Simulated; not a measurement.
**Ti5Si3, one structure, two calculations**

Cell: a COD entry whose atoms were relaxed with PBE, the cell held.

```
Ti Si
1.0
     7.46500    0.00000    0.00000
    -3.73250    6.46488    0.00000
     0.00000    0.00000    5.16200
Ti Si
10 6
Direct
  0.33333 0.66667 0.00000
  0.66667 0.33333 0.50000
  0.66667 0.33333 0.00000
  0.33333 0.66667 0.50000
  0.25071 0.00000 0.25000
  0.25071 0.25071 0.75000
  0.00000 0.25071 0.25000
  0.74929 0.00000 0.75000
  0.74929 0.74929 0.25000
  0.00000 0.74929 0.75000
  0.60829 0.00000 0.25000
  0.60829 0.60829 0.75000
  0.00000 0.60829 0.25000
  0.39171 0.00000 0.75000
  0.39171 0.39171 0.25000
  0.00000 0.39171 0.75000
```

Atom numbers follow the list; atoms alike are taken as one site, whose name carries the number of the first.

First run. All values are calculated (DFT, PBE, plane waves and PAW, scalar-relativistic, 420 eV cutoff, Γ-centred 6×6×7 k-points, Fermi–Dirac smearing 0.05 eV), not measured.

```tsv
site	atom	V_zz (10²¹ V/m²)	η
Ti1	1	-1.25	0.00
Ti5	5	-3.79	0.21
Si	11	3.28	0.62
```

Second run. The same atoms and settings, except that the functional is r2SCAN and the cutoff is 500 eV.

**Question.** Given the first result, estimate the second.

**Answer.** 

```
site  atom   V_zz     η  change of V_zz
 Ti1     1  -1.07  0.00           +0.18
 Ti5     5  -3.76  0.17           +0.03
  Si    11   3.27  0.62           -0.01
```

The largest change of V_zz is on Ti1, from -1.25 to -1.07. In per cent, |V_zz| changes by -1 on Ti, 0 on Si (all sites that start above 2).

The run finds no gap above 0.1 eV (a metal, or nearly one), so the gradients can move by 10 % or more with the k-mesh.

Cost: of two timed runs behind this (inputs of 16 atoms), the shorter took 10 s of wall time and the longer 17 s, on 4 threads of AMD EPYC 9R45 (Zen 5). Launch command: `dft run input.yaml --threads 4 --pin off --max-ram 8192MiB --backend cpu --events-out ev --progress --plain --runs-dir out`. The hosts were shared, so the times are rough. The program was a development build.
